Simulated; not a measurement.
WO3:

```
CELL_PARAMETERS angstrom
5.30310 0.00000 0.00000
0.00000 5.30310 0.00000
0.00000 0.00000 3.93480
ATOMIC_POSITIONS crystal
W 0.00000 0.50000 0.06640
W 0.50000 0.00000 0.93360
O 0.00000 0.50000 0.50600
O 0.50000 0.00000 0.49400
O 0.25000 0.25000 0.00000
O 0.75000 0.25000 0.00000
O 0.75000 0.75000 0.00000
O 0.25000 0.75000 0.00000
```

* Program: an electronic-structure code
* Task: relaxation of cell and atoms
* Functional: PBEsol
* Dispersion: D4
* Potentials or basis: built-in PAW
* Cutoff: 420 eV (not typed: the program's choice for these potentials)
* k mesh: 5 × 5 × 7
* Occupations: fermi-dirac, width 0.05 eV
* Spin: no spin polarisation

At the start: volume 13.83 Å³/atom.

**Question.** Where does the relaxation end?

**Answer.** It ends after 7 steps and the volume is 13.79 Å³/atom (-0.3 %); space group P4/nmm (No. 129, to 0.05 Å).

Step by step:
```tsv
step	energy change (eV)	largest force (eV/Å)	volume (Å³)
1	0.0000	0.8834	110.66
2	-0.0159	0.3050	110.72
3	-0.0196	0.1421	110.49
4	-0.0217	0.0910	110.52
5	-0.0236	0.0183	110.20
6	-0.0232	0.0018	110.28
7	-0.0218	0.0019	110.28
```

Final structure:
```
CELL_PARAMETERS angstrom
5.30658 0.00000 0.00000
0.00000 5.30658 0.00000
0.00000 0.00000 3.91633
ATOMIC_POSITIONS crystal
W 0.00000 0.50000 0.06406
W 0.50000 0.00000 0.93594
O 0.00000 0.50000 0.51227
O 0.50000 0.00000 0.48773
O 0.25000 0.25000 0.00000
O 0.75000 0.25000 0.00000
O 0.75000 0.75000 0.00000
O 0.25000 0.75000 0.00000
```

Caveat: the plane-wave basis is chosen anew once the cell has moved, so the energies of steps on either side of that aren't comparable; the pressure holds a Pulay correction of +0.7 GPa for the finite cutoff; the PAW data sets come from PBE, with cores solved anew for the run's functional, which leaves a small shift of forces and pressure.

The PBEsol+D4 cell relaxation behind this (8 atoms in its input) took 14 s (wall time) on 4 threads of Arm Neoverse V2, with a peak memory of 0.46 GiB. Launch command: `dft run input.yaml --threads 4 --pin off --max-ram 11264MiB --backend cpu --events-out ev --progress --plain --runs-dir out`. The host was shared, so the time is rough. The program was a development build.
